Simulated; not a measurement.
Crystal: CuCl2.

```
CELL_PARAMETERS angstrom
-2.25486 2.25486 6.85990
2.25486 -2.25486 6.85990
2.25486 2.25486 -6.85990
ATOMIC_POSITIONS crystal
Cu 0.00000 0.00000 0.00000
Cl 0.00000 0.50000 0.50000
Cl 0.50000 0.00000 0.50000
```

Measurements of this composition are mostly on another form, of space group No. 12.

A run of the program on this cell left the log below. Logs are shortened: lines on timing, memory, paths and dates and some standing lists are left out, and cuts for length are marked.

```text
Warning: RAYON_NUM_THREADS=2 ignored (pool sized by the plan → 2); use --threads N
basis.fft_grid_basis auto: the FFT boxes are laid along the combinations [[1, 0, 1], [0, 1, 1], [0, 0, 1]] of the cell's own vectors, 4.510, 4.510 and 7.565 Å long. The dense box has 36×36×60 points. Along the cell's own vectors, as sized, it would have 60×60×60, 2.78 times as many. Of the 16 symmetry operations that the crystal satisfies within crystal.symmetry.tolerance (time reversal apart; of a slab, those that keep its plane) the dense box along the cell's own vectors carries 16, and the one as laid loses 12 of those. basis.fft_grid_basis: typed keeps the cell's own vectors: state it where this run's energies or levels are differenced outside the engine with another run's, or held beside a run that keeps those vectors.
Engine: dft, aarch64-unknown-linux-gnu
Pseudopotentials: kind: paw
Pseudopotential: Cu, paw, valence charge 19, recommended cutoff 500 eV (meta_gga), Cu.paw
Pseudopotential: Cl, paw, valence charge 7, recommended cutoff 500 eV (meta_gga), Cl.paw
Functional definition: r2SCAN
  parameter k0 = 0.174
  parameter k1 = 0.065
  parameter a1 = 4.9479
  exchange = r2scan_x(k0 = k0, k1 = k1, a1 = a1)
  correlation = r2scan_c
Crystal: 3 atoms, lattice volume = 139.514 Å³
Basis set: ecut = 500 eV, 3509 PW (Γ), FFT grids on a1+a3, a2+a3, a3, exchange–correlation on 144×144×240 points (64 copies of the dense FFT grid, shifted against one another)
Bands: 21, of which v1, the nominal top of the filled ones, is band 17 counted from 1 (16 counted from 0)
Symmetry: 16 space group operations
Space group: I4/mmm (ITA 139), of the structure as read, at distance tolerance 5.2e-5 Å
k-points: 59 of 512
Non-local potential: Cu, projectors of the file, l = 0: 3, l = 1: 2, l = 2: 3, l = 3: 1
Non-local potential: Cl, projectors of the file, l = 0: 2, l = 1: 2, l = 2: 2
PAW form: soft (Blöchl's): semilocal exchange-correlation on the pseudo side does not see the compensation charge
PAW frozen core: Cu, regenerated for the run's functional (the file was generated under x = pbe(κ = 0.804, μ = 0.2195149727645171), c = pbe(β = 0.06672455060314922))
PAW frozen core: Cl, regenerated for the run's functional (the file was generated under x = pbe(κ = 0.804, μ = 0.2195149727645171), c = pbe(β = 0.06672455060314922))
PAW one-centre angular grid: Cu, 590 points (default); XC on 160 Gauss nodes
PAW one-centre angular grid: Cl, 302 points (default); XC on 160 Gauss nodes
Initial density: superposition of atomic densities (neutral atoms: chi_scale 0, normalization atom), corrected by the library's trained network
Initial wavefunctions: pseudopotential atomic-orbital guess
[... 255 lines left out ...]
  E_nonlocal   = 458.272278
  E_hartree    = 2768.963106
  E_xc         = -291.193903
  E_vxc        = -391.989776  (∫ρ·V_xc dr)
  E_paw        = -3014.795839  (= ΣΔE_a)
  E_vpaw       = -488.049910  (= ΣTr[D̂ρ^β])
  E_aug_tail   = 0.000223  (compensation charges beyond the density's cutoff)
  E_vtau       = 22.256707  (kinetic-family band-sum trace: ∫τ·v_τ [+ j·A + Jᵃ·Aᵃ] dr)
  E_ewald      = -2984.650469
  E_core_change = -0.573922  (= ΣΔE_core)
  E_smearing   = -0.013349  (= −TS)
  E_closure    = 0.000000  (closes the sum)
  Σ components = -8799.278179   (vs F -8799.278179, Δ=0.00e0)
--- Forces (eV/Å), atoms counted from 1 ---
  atom   1  Cu     0.00000000    -0.00000000     0.00000000
  atom   2  Cl     0.00000000     0.00000000    -0.00000000
  atom   3  Cl     0.00000000    -0.00000000    -0.00000000
  max |Σ_I F_I| component: 3.55e-30 eV/Å
--- Stress (GPa, compression-positive) ---
        9.979023       0.000000      -0.000000
        0.000000       9.979023      -0.000000
        0.000000       0.000000       9.968008
  P = ⅓ Tr σ = 9.9754 GPa (99.754 kbar)
--- Band table (eV; the first three rows and the last of 59) ---
  k-point 0: bands = ["-110.3291", "-66.3217", "-66.3217", "-65.8640", "-11.0213", "-8.8283", "1.1564", "1.1564", "2.2753", "2.8701", "3.3082", "3.3082", "3.5334", "3.6073", "4.1436", "4.1436", "4.7618", "9.3913", "13.5834", "14.0334", "14.0334"]
  k-point 1: bands = ["-110.3291", "-66.3217", "-66.3217", "-65.8640", "-10.9033", "-8.9009", "0.7564", "1.0212", "1.9431", "2.4585", "3.2497", "3.5861", "3.6374", "3.7567", "3.9692", "4.6518", "4.9355", "10.1577", "12.5433", "13.9913", "14.4966"]
  k-point 2: bands = ["-110.3291", "-66.3218", "-66.3218", "-65.8640", "-10.5943", "-9.0682", "-0.1840", "0.7299", "1.4294", "1.5067", "3.1464", "3.7139", "3.9697", "4.0964", "4.3668", "5.3406", "5.7326", "11.1526", "11.6616", "14.9772", "15.8329"]
  k-point 58: bands = ["-110.3291", "-66.3217", "-66.3217", "-65.8640", "-10.1764", "-9.5397", "0.4177", "0.4419", "0.4419", "2.9272", "3.4393", "3.4393", "3.5565", "3.7498", "4.5580", "4.5580", "5.7259", "8.7683", "14.6612", "15.2509", "16.8815"]
--- Relaxed structure (17 steps of the walk, 17 accepted, 1 SCFs on fresh bases) ---
  F+E_penalty+E_count = -8799.27817947 eV   max|allowed force component| = 2.367e-30 eV/Å   (the final SCF, on the basis selected at the relaxed cell)
  cell:  # Å, volume = 57.3242 Å³
    - [-2.1882855767900367, 2.1882855767900367, 2.9927468304180964]
    - [2.1882855767900367, -2.1882855767900367, 2.9927468304180964]
    - [2.1882855767900367, 2.1882855767900367, -2.9927468304180964]
  atoms:
    - { symbol: Cu, position: [-1.4249307350377667e-36, 1.4020449572439776e-34, 1.3877956498938566e-34] }
    - { symbol: Cl, position: [1.0360094897079866e-35, 0.5, 0.5] }
    - { symbol: Cl, position: [0.5, -3.19357801416345e-34, 0.5] }
```

Q: Write the input and the command behind it.

A: Relaxation of cell and atoms with r2SCAN, no spin polarisation. The files as run (others can give the same):

input.yaml
```yaml
crystal:
  lattice:
    - [-2.254859, 2.254859, 6.859903]
    - [2.254859, -2.254859, 6.859903]
    - [2.254859, 2.254859, -6.859903]
  atoms:
    - { symbol: Cu, position: [0.0, 0.0, 0.0] }
    - { symbol: Cl, position: [0.0, 0.5, 0.5] }
    - { symbol: Cl, position: [0.5, 0.0, 0.5] }
hamiltonian:
  xc: r2scan
  pseudopotentials: { kind: paw }
kpoints:
  mp_grid: { grid: [8, 8, 8] }
scf:
  occupations: { method: fermi_dirac, width: 0.05 }
output:
  forces: true
  stress: true
  eigenvalues: true
relax:
  f_tol: 0.01
  max_steps: 40
  cell: { stress_tol: 0.05, p_target: 10.0 }
```

Potentials or basis: built-in PAW.
Command:
```bash
$ dft run input.yaml --threads 2 --pin off --max-ram 5632MiB --backend cpu --events-out ev --progress --plain --runs-dir out
```

Caveat: the volume moved by over 15 %; the plane-wave basis is chosen anew once the cell has moved, so the energies of steps on either side of that aren't comparable; an odd number of electrons without spin polarisation forces a metal; a magnetic or distorted state may lie lower; the run has no spin polarisation; semilocal functionals often make such compounds metallic where correlation or magnetic order opens a gap, which also shifts bond lengths; the PAW data sets come from PBE, with cores solved anew for the run's functional, which leaves a small shift of forces and pressure.

The r2SCAN cell relaxation behind this (3 atoms in its input) took 2.7 min (wall time) on 2 threads of Arm Neoverse V2, with a peak memory of 0.85 GiB. The host was shared with other jobs. The program was a development build.
